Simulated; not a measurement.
Crystal: FeI2.

```xyz
3
Lattice="4.0400 0.0000 0.0000 -2.0200 3.4987 0.0000 0.0000 0.0000 6.7500" Properties=species:S:1:pos:R:3 pbc="T T T"
I     2.0200    1.1662    5.0625
I     0.0000    2.3325    1.6875
Fe    0.0000    0.0000    0.0000
```

Base run:

```yaml
Program: an electronic-structure code
Functional: PBEsol
Potentials_or_basis: built-in PAW
Cutoff: 420 eV
Density_cutoff: 1680 eV
k_mesh: 8 × 8 × 4
Occupations: fermi-dirac, width 0.05 eV
Spin: collinear spin, ferromagnetic start
Starting_moments: "[0.0, 0.0, 3.0] μB"
```

Its results: band gap on the k mesh none (metal or under the smearing width); pressure -3.7 GPa; net moment 4.00 μB per cell; site moments I +0.16; Fe +3.47 μB; largest force 0.758 eV/Å.

**Question.** The run is repeated on the same cell with these changes: functional from PBEsol to LDA. What comes out?

**Answer.** Band gap on the k mesh none (metal or under the smearing width); pressure -5.4 GPa; net moment 4.00 μB per cell; site moments I +0.17; Fe +3.43 μB; largest force 0.877 eV/Å.

LDA binds more tightly than PBEsol, so the same cell stands under less pressure.

Caveats: the cell's inner coordinates are idealised or old, which leaves forces on the atoms; semilocal functionals often make such compounds metallic where correlation or magnetic order opens a gap, which also shifts bond lengths; the PAW data sets come from PBE, with cores solved anew for the run's functional, which leaves a small shift of forces and pressure; this functional lacks dispersion, which binds the layers, so the pressure and a relaxed spacing across them are unreliable (some runs).

Not every run made on this cell is shown here.

Wall-clock times with 3 atoms in the input: PBEsol band structure, 34 s on 2 threads of Intel Xeon Platinum 8175M (Skylake/Cascade Lake); LDA band structure, 47 s on 2 threads of Intel Xeon at 2.5 GHz (Skylake/Cascade Lake). Launch command: `dft run input.yaml --threads 2 --pin off --max-ram 5632MiB --backend cpu --events-out ev --progress --plain --runs-dir out`. This isn't a like-for-like benchmark. The hosts were shared, so the times are rough. The program was a development build.
